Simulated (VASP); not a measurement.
# PREC: 15 tests in VASP, bands with their orbital characters

In 15 series on 9 materials only this choice changed; each option is compared with the first row's run of the same material. Wanted: smallest gap over path and mesh within 0.01 eV; orbital make-up of the valence top within 0.02; orbital make-up of the conduction bottom within 0.02.

| PREC | Runs | Within half of the tolerance | Further off | No result | Median time against the first row |
|---|---|---|---|---|---|
| Accurate | 15 | 15 | 0 | 0 | 1 |
| Normal | 15 | 15 | 0 | 0 | 0.61 |
| Single | 15 | 14 | 1 | 0 | 0.91 |

Times are compared on one kind of processor with the same number of cores, for runs of at least five seconds.

«Normal» saves the most among those that agree in at least nine runs of ten: its median run takes 0.61 of the first row's time.

Materials: BAs, BeTe, C, CdSe, GaAs, GaN, GaP, GaSb, SiC.

Cost: 15 timed runs behind this (inputs of 2 to 4 atoms) needed 49 s to 20 min of wall time each (median 6.5 min), on 2 to 4 MPI ranks of various AMD EPYC and Intel Xeon processors. Launch command of the longest: `mpirun -np 2 vasp_ncl > vasp.out`. The hosts were shared, so the times are rough.
